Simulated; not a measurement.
## AlAu$_{2}$: what changed settings do

The reference input for the program (plane-wave DFT with PAW):

```yaml
crystal:
  lattice:
    - [-1.671514475, 1.671514475, 4.39907524]
    - [1.671514475, -1.671514475, 4.39907524]
    - [1.671514475, 1.671514475, -4.39907524]
  atoms:
    - { symbol: Al, position: [0.0, 0.0, 0.0] }
    - { symbol: Au, position: [0.6562728, 0.6562728, 0.0] }
    - { symbol: Au, position: [0.3437272, 0.3437272, 0.0] }
basis:
  ecutwfc: 420
kpoints:
  mp_grid: { grid: [6, 6, 6] }
hamiltonian:
  xc: pbe
scf:
  occupations: { method: gaussian, width: 0.1 }
output:
  forces: true
  stress: true
  eigenvalues: true
```

Command:

```bash
dft run input.yaml --threads 1 --pin off --max-ram 1331MiB --backend cpu --events-out ev --progress --plain --runs-dir out
```

The run converges in 6 SCF iterations on 30 irreducible k-points: pressure 3.99 GPa, largest force 0.037 eV/Å, no gap.

Settings here are deliberately varied, not converged. Each trial's input is given as a difference from the reference's; energies are extrapolated to zero smearing where there is one, and pressure is positive in compression. Charged cells sit in a uniform background, and their pressures hang on that convention.

Question: Trial 1 (volume scaled):

```diff
 crystal:
   lattice:
-    - [-1.671514475, 1.671514475, 4.39907524]
-    - [1.671514475, -1.671514475, 4.39907524]
-    - [1.671514475, 1.671514475, -4.39907524]
+    - [-1.6989212228, 1.6989212228, 4.4712040473]
+    - [1.6989212228, -1.6989212228, 4.4712040473]
+    - [1.6989212228, 1.6989212228, -4.4712040473]
 scf:
+  mixing: { algorithm: msr1 }
+  max_iter: 93
```

What happens?

Answer: The run converges in 6 SCF iterations on 30 irreducible k-points: energy 2.30 meV per atom below the reference, pressure -2.73 GPa, largest force 0.045 eV/Å, no gap.

Question: Trial 2:

```diff
 kpoints:
-  mp_grid: { grid: [6, 6, 6] }
+  mp_grid: { grid: [2, 2, 2] }
 hamiltonian:
-  xc: pbe
+  xc: lda
 scf:
+  n_extra_bands: 20
```

What happens?

Answer: The run converges in 6 SCF iterations on 4 irreducible k-points: pressure -8.60 GPa, largest force 0.124 eV/Å, no gap.

Question: Trial 3 (atom left out):

```diff
 crystal:
   atoms:
-    - { symbol: Au, position: [0.6562728, 0.6562728, 0.0] }
 kpoints:
-  mp_grid: { grid: [6, 6, 6] }
+  mp_grid: { kspacing: 0.7 }
 output:
-  forces: true
+  forces: false
```

How does this run end?

Answer: The run converges in 7 SCF iterations on 13 irreducible k-points: pressure -9.25 GPa, no gap.

Question: Trial 4:

```diff
 scf:
-  occupations: { method: gaussian, width: 0.1 }
+  occupations: { method: methfessel_paxton, width: 0.11 }
+  max_iter: 2
+  convergence: { accept_max_iter: true }
```

What happens?

Answer: It warns that the printed bands weren't solved further after the SCF. The run stops unconverged after 2 SCF iterations (the limit was accepted, so it prints numbers of an unconverged density).

Next try, with these keys changed back:

```diff
 scf:
-  max_iter: 2
-  convergence: { accept_max_iter: true }
+  max_iter: 88
```

The run converges in 6 SCF iterations on 30 irreducible k-points: energy 0.04 meV per atom above the reference, pressure 3.98 GPa, largest force 0.037 eV/Å, no gap.

Question: Trial 5:

```diff
+total_charge: -2
 kpoints:
-  mp_grid: { grid: [6, 6, 6] }
+  mp_grid: { kspacing: 1.4 }
 output:
+  populations: true
```

What does the program give?

Answer: The run converges in 8 SCF iterations on 4 irreducible k-points: pressure 21.27 GPa (with the neutralising background of the charged cell), largest force 2.205 eV/Å, no gap.

Question: Trial 6 (one atom moved):

```diff
 crystal:
   atoms:
-    - { symbol: Al, position: [0.0, 0.0, 0.0] }
+    - { symbol: Al, position: [0.0, 0.1495649626, 0.1495649626] }
 kpoints:
-  mp_grid: { grid: [6, 6, 6] }
+  mp_grid: { kspacing: 1.3 }
```

What happens?

Answer: The run converges in 6 SCF iterations on 8 irreducible k-points: energy 257 meV per atom above the reference, pressure 11.60 GPa, largest force 2.107 eV/Å, no gap.

Run times: 8 timed runs behind this (inputs of 2 to 3 atoms; 1 unconverged or failed) lasted 2.3 to 8.6 s of wall time each (median 4.9 s), on one thread (processor not recorded). Of these: LDA single point (3 atoms), 2.3 s; PBE single point (6 runs, 2 to 3 atoms), 3.6 to 8.6 s each. This isn't a like-for-like benchmark. The program was a development build.
